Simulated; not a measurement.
The system is MnNi3.

```
CELL_PARAMETERS angstrom
3.59300 0.00000 0.00000
0.00000 3.59300 0.00000
0.00000 0.00000 3.59300
ATOMIC_POSITIONS crystal
Ni 0.50000 0.50000 0.00000
Ni 0.50000 0.00000 0.50000
Ni 0.00000 0.50000 0.50000
Mn 0.00000 0.00000 0.00000
```

Base run:

| Property | Result |
| --- | --- |
| Program | unnamed code |
| Functional | PBEsol |
| Potentials or basis | built-in PAW |
| Cutoff | 420 eV (not typed: the program's choice for these potentials) |
| k mesh | 7 × 7 × 7 |
| Occupations | fermi-dirac, width 0.05 eV |
| Spin | collinear spin, random start |
| Starting moments | [-0.38, 1.13, -1.03, 2.55] μB |

Its results: band gap on the k mesh none (metal or under the smearing width); pressure -13.0 GPa.

**Question.** After a change of settings the same cell gave: band gap on the k mesh none (metal or under the smearing width); pressure -22.2 GPa. Which change was it?
A. spin from collinear spin, random start to collinear spin, ferromagnetic start; moments at the start from [-0.38, 1.13, -1.03, 2.55] to [2.5, 2.5, 2.5, 5.5]
B. spin from collinear spin, random start to no spin polarisation
C. spin from collinear spin, random start to collinear spin, ferromagnetic start; moments at the start from [-0.38, 1.13, -1.03, 2.55] to [1.0, 1.0, 1.0, 4.0]
D. spin from collinear spin, random start to collinear spin, antiferromagnetic start; moments at the start from [-0.38, 1.13, -1.03, 2.55] to [1.0, -1.0, 1.0, -4.0]

**Answer.** B.

Caveats: the PAW data sets come from PBE, with cores solved anew for the run's functional, which leaves a small shift of forces and pressure; the starting moments weren't kept (some runs).

Timing: 6 timed runs behind this (PBEsol single point; inputs of 4 atoms) took 1.4 to 23 s of wall time each (median 10 s), on 2 threads of Arm Neoverse V2. Launch command: `dft run input.yaml --threads 2 --pin off --max-ram 5632MiB --backend cpu --events-out ev --progress --plain --runs-dir out`. The hosts were shared, and the program was a development build.
